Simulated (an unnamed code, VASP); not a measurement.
# B26P26S (V_B-S_P): VASP beside the unnamed code, part 3 of 3

One calculation is typed for both programs; each brings its own data sets. How far apart do they land? Of the first pair: The cell is taken from a series of runs on this material, whose earlier steps may have relaxed, scaled, displaced or heated it; both programs get it as it stands.

VASP 6.6.1 and the unnamed code.

So far. Step 3 (VASP: single point, r2SCAN, pair 1): The run ends at a pressure of 5.24 GPa, with forces up to 0.046 eV/Å. Step 6 (VASP: single point, r2SCAN, start cell, pair 2): The run ends at a pressure of 6.03 GPa, with forces up to 2.3 eV/Å.

### Step 9. VASP: single point, r2SCAN, relaxed atoms in a fixed cell, pair 3

Level of this step: r2SCAN; plane waves and PAW (B, P, S) (VASP).

The same cell, functional and mesh now go to VASP, with its own data sets.

File INCAR:

```
SYSTEM = B26P26S
PREC = Accurate
ENCUT = 460
EDIFF = 1E-06
NELM = 120
ISMEAR = 0
SIGMA = 0.01
LREAL = Auto
ALGO = Normal
METAGGA = R2SCAN
LASPH = .TRUE.
NELECT = 216
NBANDS = 152
LORBIT = 11
LWAVE = .FALSE.
LCHARG = .FALSE.
ISIF = 2
ISYM = 0
GGA_COMPAT = .FALSE.
EFERMI = MIDGAP
LMIXTAU = .TRUE.
KPAR = 4
```

File POSCAR:

```
B26P26S
1.0
    0.0000000000      6.8045562300      6.8045562300
    6.8045562300      0.0000000000      6.8045562300
    6.8045562300      6.8045562300      0.0000000000
B P S
26 26 1
Direct
    0.9996122652      0.9998624145      0.0004933203
    0.9998934991      0.9995546290      0.3343509044
    0.0014039391      0.0033316160      0.6654861208
    0.9999878037      0.3321976264      0.0008688588
    0.0014039391      0.3306898454      0.3381278914
    0.0004303322      0.3311015017      0.6658977771
    0.0004702016      0.6665549813      0.0013512567
    0.9996122652      0.6656970449      0.3346586899
    0.9999878037      0.6660725834      0.6669939018
    0.3334698493      0.9995546290      0.0007745542
    0.3336956099      0.9997803896      0.3345766650
    0.3331306284      0.9992154081      0.6670875678
    0.3372468363      0.3306898454      0.0022849942
    0.3331306284      0.3322912924      0.3340116835
    0.3362413263      0.3302689140      0.6650651894
    0.3337776348      0.6656970449      0.0004933203
    0.3334698493      0.6659782788      0.3343509044
    0.3372468363      0.6674887187      0.6654861208
    0.6646050657      0.0033316160      0.0022849942
    0.6662065127      0.9992154081      0.3340116835
    0.6641841343      0.0023261060      0.6650651894
    0.6650167220      0.3311015017      0.0013113873
    0.6641841343      0.3302689140      0.3371223814
    0.6661128467      0.6660725834      0.0008688588
    0.6646050657      0.6674887187      0.3381278914
    0.6650167220      0.6665151119      0.6658977771
    0.2485620260      0.2505249530      0.2494430810
    0.2489769545      0.2496037918      0.5844000672
    0.2520211814      0.2497782602      0.9175568793
    0.2499926622      0.5824937873      0.2508737173
    0.2520211814      0.5827606039      0.5845745356
    0.2513126219      0.5816219259      0.9164182013
    0.2502414062      0.9163261859      0.2511224613
    0.2485620260      0.9146468056      0.5853212284
    0.2499926622      0.9160774419      0.9172900627
    0.5835190121      0.2496037918      0.2498580096
    0.5858730248      0.2519578045      0.9101972597
    0.5836934805      0.5827606039      0.2529022365
    0.5858730248      0.5754009843      0.5867540799
    0.5841356915      0.5817485413      0.9165448167
    0.5844401733      0.9146468056      0.2494430810
    0.5835190121      0.9150617342      0.5844000672
    0.5836934805      0.9181059611      0.9175568793
    0.9166758242      0.2497782602      0.2529022365
    0.9093162046      0.2519578045      0.5867540799
    0.9156637616      0.2502204712      0.9165448167
    0.9155371462      0.5816219259      0.2521936770
    0.9156637616      0.5817485413      0.5850167466
    0.9168310541      0.5829158338      0.9177121092
    0.9164090076      0.9160774419      0.2508737173
    0.9166758242      0.9181059611      0.5845745356
    0.9155371462      0.9173974016      0.9164182013
    0.5849560308      0.2510408105      0.5858370859
```

File KPOINTS:

```
Points of the shifted mesh
8
Reciprocal
 0.2500000000  0.2500000000  0.2500000000 1
 0.2500000000  0.2500000000  0.7500000000 1
 0.2500000000  0.7500000000  0.2500000000 1
 0.2500000000  0.7500000000  0.7500000000 1
 0.7500000000  0.2500000000  0.2500000000 1
 0.7500000000  0.2500000000  0.7500000000 1
 0.7500000000  0.7500000000  0.2500000000 1
 0.7500000000  0.7500000000  0.7500000000 1
```

PAW data sets: B, P and S (PBE family, release 64).

Command:

```console
> mpirun -np 8 vasp_std
```

The log of the run:

```text
[... set-up lines as in an earlier step ...]
 entering main loop
       N       E                     dE             d eps       ncg     rms          rms(c)
DAV:   1     0.530718742382E+03    0.53072E+03   -0.91314E+04  2432   0.119E+03
DAV:   2    -0.427611482463E+03   -0.95833E+03   -0.90479E+03  2960   0.216E+02
DAV:   3    -0.489422705273E+03   -0.61811E+02   -0.60834E+02  3008   0.515E+01
DAV:   4    -0.490786112977E+03   -0.13634E+01   -0.13522E+01  3056   0.798E+00
DAV:   5    -0.490821520685E+03   -0.35408E-01   -0.35306E-01  3048   0.117E+00BRMIX: very serious problems
 the old and the new charge density differ
 old charge density:   214.00000 new  216.00000
BRMIX: very serious problems
 the old and the new charge density differ
 old charge density:   214.00000 new  216.00000
BRMIX: very serious problems
 the old and the new charge density differ
 old charge density:   214.00000 new  216.00000
BRMIX: very serious problems
 the old and the new charge density differ
 old charge density:   214.00000 new  216.00000
    0.416E+01
DAV:   6    -0.460415902749E+03    0.30406E+02   -0.26017E+01  2760   0.112E+01    0.258E+01
DAV:   7    -0.431739652284E+03    0.28676E+02   -0.75362E+00  3056   0.653E+00    0.584E+00
DAV:   8    -0.437392681067E+03   -0.56530E+01   -0.10456E+01  2624   0.772E+00    0.318E+00
DAV:   9    -0.439405595921E+03   -0.20129E+01   -0.13450E+00  2704   0.333E+00    0.251E+00
[...]
DAV:  20    -0.439410970887E+03   -0.18795E-05   -0.42827E-07  1440   0.211E-03    0.559E-03
DAV:  21    -0.439410969781E+03    0.11056E-05   -0.48246E-07  1408   0.261E-03    0.259E-03
DAV:  22    -0.439410970380E+03   -0.59913E-06   -0.20588E-07  1408   0.142E-03
   1 F= -.43941097E+03 E0= -.43941097E+03  d E =0.000000E+00
```

OUTCAR, selected parts (step 9):

```text
  Total       20.6273527     20.6157764     20.6329629     -1.3275939     -1.3389629     -1.3269134
  in kB       52.4474839     52.4180500     52.4617486     -3.3755646     -3.4044716     -3.3738342
  external PRESSURE =      52.4424275 kB  Pullay stress =       0.0000000 kB

 POSITION                                       TOTAL-FORCE (eV/Angst)
 -----------------------------------------------------------------------------------
      6.80698      6.80527     13.60554         0.000557     -0.001358      0.002252
      9.07664      9.07894     13.60536         0.000759     -0.000139      0.000830
      4.55101      4.53789      0.03222         0.002778     -0.003094      0.003259
      2.26637      6.81039      9.06493        -0.001392     -0.004900     -0.001597
      4.55101      2.31036      2.25975         0.002243      0.002820     -0.002583
      6.78414      4.53407      2.25593        -0.001434     -0.005142     -0.004359
      4.54481      0.01239      4.53881        -0.000723     -0.000561     -0.000972
      6.80698      9.07912     11.33169         0.000490      0.001273     -0.000793
      9.07093     11.34307     11.33680        -0.002150     -0.001669     -0.005036
      6.80680      2.27438      9.07064         0.000449     -0.000309      0.001095
      9.07971      4.54730      9.07371         0.001853      0.001375      0.001909
     11.33845      6.80604      9.06602        -0.002497     -0.002928      0.003672
      2.26575      2.31036      4.54501        -0.002707      0.002821      0.002543
      4.53390      4.53961      4.52790        -0.002708      0.002321     -0.002519
[...]
-----------------------------------------------------------------------------------
    total drift:                               -0.002514     -0.006544      0.007429

  FREE ENERGIE OF THE ION-ELECTRON SYSTEM (eV)
  ---------------------------------------------------
  free  energy   TOTEN  =      -439.4109703802 eV

  energy  without entropy=     -439.4109703802  energy(sigma->0) =     -439.41097038

[... 1 part as in an earlier step ...]

[... 1 further part left out ...]
```

The run ends at a pressure of 5.24 GPa, with forces up to 0.046 eV/Å.

### Step 10. Differences

Both answers:

| quantity | unnamed code | VASP | difference |
| --- | --- | --- | --- |
| gap on the k mesh (eV) | 0.617 | 0.639 | -0.022 |

The largest component of a force difference here is 31 meV/Å. A gap on the mesh is an upper bound, since the band edges may lie between its points. The cell carries a charge of -2 e against a uniform background, so its pressure also hangs on how the neutralising background is counted, and in a defect's cell a gap may be the spacing between its levels.

### Step 11. Outcome

- difference in gap on the k mesh (single point, r2SCAN, pair 1): -0.022 eV
- r.m.s. force difference (single point, r2SCAN, pair 1): 7.4 meV/Å
- r.m.s. force difference (single point, r2SCAN, start cell, pair 2): 0.84 % of the r.m.s. force
- difference in gap on the k mesh (single point, r2SCAN, relaxed atoms in a fixed cell, pair 3): -0.022 eV
- r.m.s. force difference (single point, r2SCAN, relaxed atoms in a fixed cell, pair 3): 7.4 meV/Å

In words: The r.m.s. force difference is 7.4 meV/Å (single point, r2SCAN, pair 1), within the 12 meV/Å picked in this series as the mark of a large difference. How closely two codes agree says nothing of how well the functional describes the real material.

[Lines on the potential files, build, host, timing and source positions are cut from VASP's logs without a mark.]

[Logs are printed without paths, hosts, clocks, repeated set-up lines and the standing remarks that a program may print on its own settings, such as how far it seeks lower states.]

[Hosts, paths, dates, database ids (printed as entryN), source tags and the programs' standing remarks are cut or masked in the printed files.]

[VASP runs that did not converge can be left out without a line of their own.]
